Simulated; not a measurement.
Input and command of a calculation (plane waves; scalar-relativistic PAW potentials unless the input names others):

```yaml
crystal:
  lattice:
    - [2.5284002057, 0.0, 0.0]
    - [-1.2642001029, 2.189658809, 0.0]
    - [0.0, 0.0, 4.226855]
  atoms:
    - { symbol: B, position: [0.6666666667, 0.3333333333, 0.999724] }
    - { symbol: B, position: [0.3333333333, 0.6666666667, 0.499724] }
    - { symbol: "N", position: [0.6666666667, 0.3333333333, 0.625276] }
    - { symbol: "N", position: [0.3333333333, 0.6666666667, 0.125276] }
basis:
  ecutwfc: 420
kpoints:
  mp_grid: { grid: [12, 12, 6] }
hamiltonian:
  xc: pbe
  hubbard: { sites: [{ species: "N", l: f, u_eff: 30.0 }] }
scf:
  occupations: { method: gaussian, width: 0.05 }
  max_iter: 60
output:
  forces: true
  eigenvalues: true
  stress: true
```

```bash
dft run input.yaml --threads 1 --pin off --max-ram 2560MiB --backend cpu --events-out ev --progress --plain --runs-dir out
```

Problem. What will the program do with this input?

Solution. The program refuses it, because of a U on a shell that isn't there (hamiltonian.hubbard: not typed → {"sites": [{"species": "N", "l": "f", "u_eff": 30.0}]}). Without that key it is accepted.

Abridged log:
```
Error: inconsistent input (hamiltonian.hubbard.sites[].l, hamiltonian.hubbard.sites[].shell): the file of N doesn't list 4f, and it can't be added: PBE doesn't bind the shell 4f of the free atom, whose level lies at +1.14 eV. Type an atom or ion with it (hamiltonian.pseudopotentials.projection_atoms), take another file or name another shell
```